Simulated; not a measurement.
Polymorphs of AlIr

Level of theory: DFT PBE, scalar-relativistic, plane waves, PAW. All cells share a 420 eV cutoff and Γ-centred k meshes spaced at most 0.3 Å⁻¹ (0.19 for metals, 2π included).

These are static lattice energies at zero pressure. Only the structures computed here compete, so a lower one can exist. The k mesh leaves about 4 meV/atom of noise in metals. Spin–orbit coupling is left out. No run is spin-polarised.

```csv
#,started from,space group,atoms,V (Å³/atom),ΔE (meV/atom),gap on mesh (eV)
1,database cell,Pm-3m (No. 221),2,13.7,0,0.00
2,"CrB type, changed",Cmcm (No. 63),4,14.3,298,0.00
3,nickel arsenide type,P6_3/mmc (No. 194),4,15.9,656,0.00
```

The lowest structure: Space group Pm-3m (No. 221), cubic, a = 3.016 Å. Around Al lie 8 Ir at 2.61 Å and 6 Al at 3.02 Å; Ir is coordinated by 8 Al at 2.61 Å and 6 Ir at 3.02 Å. Its energy against the elements is -0.92 eV/atom. Energies over the elements count from the lowest elemental structures computed at the same level, with no empirical corrections.

```xyz
2
Lattice="3.0157 0.0000 0.0000 0.0000 3.0157 0.0000 0.0000 0.0000 3.0157" Properties=species:S:1:pos:R:3 pbc="T T T"
Al    0.0000    0.0000    0.0000
Ir    1.5078    1.5078    1.5078
```

The second: Space group Cmcm (No. 63), orthorhombic, a = 2.847 Å, b = 9.621 Å, c = 4.175 Å. Al is coordinated by 7 Ir at 2.53–2.69 Å, 2 Al at 2.66 Å and 2 Al at 2.85 Å; around Ir lie 7 Al at 2.53–2.69 Å, 2 Ir at 2.85 Å and 4 Ir at 3.17 Å.

Cost: 12 of the runs behind this took 1.9 s to 2.6 min of wall time each (median 18 s), on 1 to 2 threads of various Arm Neoverse and Intel Xeon processors (where recorded). Launch command of the longest: `dft run input.yaml --threads 1 --pin off --max-ram 2560MiB --backend cpu --events-out ev --progress --plain --runs-dir out`. Some hosts were shared, so the times are rough. The program was a development build.
